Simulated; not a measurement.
## NbRu under strains and displacements

Level of theory: DFT PBE, scalar-relativistic, plane waves, PAW.

Cutoff 420 eV; k points 12×12×12 on the computed 2-atom cell (Γ-centred); Gaussian smearing, width 0.10 eV; no spin polarisation.

Reference cell:

```xyz
2
Lattice="3.0000 0.0000 0.0000 0.0000 3.0000 0.0000 0.0000 0.0000 3.3800" Properties=species:S:1:pos:R:3 pbc="T T T"
Nb    0.0000    0.0000    0.0000
Ru    1.5000    1.5000    1.6900
```

Each variant moves atoms of this cell by the vectors given, if any (Å), and then applies a symmetric strain (tensor components, Cartesian axes). The reference cell isn't relaxed at this level. Energies are per atom at zero smearing, counted from the lowest variant. Pressure is positive in compression.

1. strain (xx yy zz yz xz xy, %) 3.71 3.71 -2.29 -1.21 1.21 2.03; moves: Nb1 (-0.042, -0.042, 0.000); Ru2 (0.042, 0.042, 0.000)
2. no strain; moves: Nb1 (-0.085, -0.089, 0.188)
3. strain (xx yy zz yz xz xy, %) -3.51 3.93 -0.63 0.00 0.00 0.00; moves: Nb1 (0.000, 0.000, -0.100); Ru2 (0.000, 0.000, 0.100)

Q: Order the variants by energy, lowest first.

A: 1 (0.0 meV/atom), 2 (68.2 meV/atom), 3 (86.7 meV/atom).

Q: Order them by pressure, highest first.

A: 3 (17.47 GPa), 2 (16.97 GPa), 1 (1.19 GPa).

Run times: 3 timed runs behind this (PBE single point; inputs of 2 atoms) needed 31 to 81 s of wall time each, on one thread (processor not recorded). Launch command: `dft run input.yaml --threads 1 --pin off --max-ram 1331MiB --backend cpu --events-out ev --progress --plain --runs-dir out`. The program was a development build.
